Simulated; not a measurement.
## YSb under changes of volume

One of the cells (29.647 Å³/atom); the others are scaled copies at fixed shape and fractional positions:

```xyz
2
Lattice="0.0000 3.0950 3.0950 3.0950 0.0000 3.0950 3.0950 3.0950 0.0000" Properties=species:S:1:pos:R:3 pbc="T T T"
Sb    0.0000    0.0000    0.0000
Y     3.0950    3.0950    3.0950
```

| Property | Result |
| --- | --- |
| Program | unnamed code |
| Functional | r2SCAN |
| Potentials or basis | all-electron LAPW, scalar-relativistic |
| Cutoff | 183 eV (chosen from the basis error) |
| Basis error allowed | 0.001 eV/atom |
| k mesh | 8 × 8 × 8 |
| Occupations | fermi-dirac, width 0.05 eV |
| Spin | no spin polarisation |

| volume (Å³/atom) | energy over the lowest point (meV/atom) | pressure (GPa) |
| --- | --- | --- |
| 27.868 | ? | ? |
| 28.461 | 14.78 | 3.5 |
| 29.054 | 4.72 | 2.0 |
| 29.647 | 0.00 | 0.6 |
| 30.240 | 0.09 | -0.6 |
| 30.833 | 4.56 | -1.8 |
| 31.426 | 12.99 | -2.8 |

What does the run at 27.868 Å³/atom give?

Energy over the lowest point 30.79 meV/atom; pressure 5.2 GPa.

Worked out: A Birch-Murnaghan fit of order 3 (a polynomial in V^(-2/3)) to the other rows has its minimum at 29.93 Å³/atom with B0 = V·E''(V) = 63 GPa and B' = 4.0. It gives 30.72 meV/atom at 27.868 Å³/atom, against the run's 30.79, and -dE/dV = 5.2 GPa, against 5.2.

Energies are extrapolated to zero smearing.

Timing: 7 timed runs behind this (r2SCAN single point; inputs of 2 atoms) took 5.5 to 6.2 s of wall time each (median 5.9 s), on one thread of Intel Xeon 6975P-C (Granite Rapids). Launch command: `dft run input.yaml --threads 1 --pin off --max-ram 3072MiB --backend cpu --events-out ev --progress --plain --runs-dir out`. The hosts were shared with other jobs. The program was a development build.
